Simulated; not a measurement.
## GdGa (Cmcm): couplings from the magnetic force theorem

The source of the geometry is a structure from the Materials Project; atoms and cell stay fixed.

Settings: PBE, 6×6×8 k mesh, Fermi–Dirac smearing of 0.05 eV. PAW means the program on its default frozen-core files. Site moments are integrated in spheres about the atoms.

The run was typed so:

```yaml
crystal:
  lattice:
    - [2.1271917165, -5.5380995285, 0.0]
    - [2.1271917165, 5.5380995285, 0.0]
    - [0.0, 0.0, 4.14298222]
  atoms:
    - { symbol: Gd, position: [0.64406981, 0.35593019, 0.75], spin: 7.1 }
    - { symbol: Gd, position: [0.35593019, 0.64406981, 0.25], spin: 7.1 }
    - { symbol: Ga, position: [0.93033379, 0.06966621, 0.75] }
    - { symbol: Ga, position: [0.06966621, 0.93033379, 0.25] }
magnetization:
  spin_polarized: true
kpoints:
  mp_grid: { grid: [6, 6, 8] }
  band_path:
    path:
      - [0.0, 0.0, 0.0]
      - [-0.5, 0.5, 0.0]
      - [-0.2868834691, 0.7131165309, 0.0]
      - [0.2868834691, 0.2868834691, 0.0]
      - [0.0, 0.0, 0.0]
      - [0.0, 0.0, 0.5]
      - [0.2868834691, 0.2868834691, 0.5]
      - [-0.2868834691, 0.7131165309, 0.5]
      - [-0.5, 0.5, 0.5]
    npoints: 8
scf:
  occupations: { method: fermi_dirac, width: 0.05 }
hamiltonian:
  xc: pbe
  pseudopotentials: { kind: paw }
output:
  eigenvalues: false
  eigenstates:
    nscf_kmesh: { grid: [6, 6, 8] }
    top_band: c67
    exchange_couplings: { magnetic: [{ species: Gd }] }
```

Command: `dft run input.yaml --threads 2 --pin off --max-ram 6144MiB --backend cpu --events-out ev --progress --plain --runs-dir out`

Site moments (μB): Gd1 7.13, Gd2 7.13, Ga3 -0.01, Ga4 -0.01. Cell moment 15.10 μB.

Couplings come from the force theorem (directions of the magnetic atoms constrained, all else relaxed) on a 6×6×8 mesh, with E = −Σ J e_i·e_j over ordered pairs of unit vectors, so positive J favours parallel moments.

```json
{"pair": "Gd1–Gd at 3.78 Å", "count": "4", "J PAW (meV)": "+3.38"}
{"pair": "Gd1–Gd at 3.80 Å", "count": "2", "J PAW (meV)": "+0.63"}
{"pair": "Gd1–Gd at 4.14 Å", "count": "2", "J PAW (meV)": "+0.64"}
{"pair": "Gd1–Gd at 4.25 Å", "count": "2", "J PAW (meV)": "+2.15"}
{"pair": "Gd1–Gd at 5.71 Å", "count": "4", "J PAW (meV)": "-0.37"}
{"pair": "Gd1–Gd at 5.93 Å", "count": "4", "J PAW (meV)": "+0.31"}
{"pair": "Gd1–Gd at 5.94 Å", "count": "4", "J PAW (meV)": "+0.32"}
{"pair": "Gd1–Gd at 6.98 Å", "count": "4", "J PAW (meV)": "+0.46"}
```

Q: What ordering temperature follows for classical moments?

A: 227 K in mean field, and 179 K by Tyablikov's decoupling, from all shells, not only those listed. Mean field overestimates it as a rule, and the couplings show only that this order is stable against small turns, not that no other order lies lower.

The couplings come from one mesh, and their convergence in k wasn't tested.

Without U a semilocal functional puts the f levels too near the Fermi level, which can change moments and the order of magnetic states; site and cell moments are spin moments. Spin–orbit coupling is left out although heavy atoms are present. With open f shells a run can end in a state that isn't the lowest. The magnetic state is the one that this cell and start allow. It needn't be the compound's measured order, which may need a larger cell or be absent.

Run time: the run behind this (4 atoms in its input) took 5.5 min (wall time) on 2 threads of Intel Xeon 6975P-C (Granite Rapids), with a peak memory of 2 GiB. The host was shared, so the time is rough. The program was a development build.
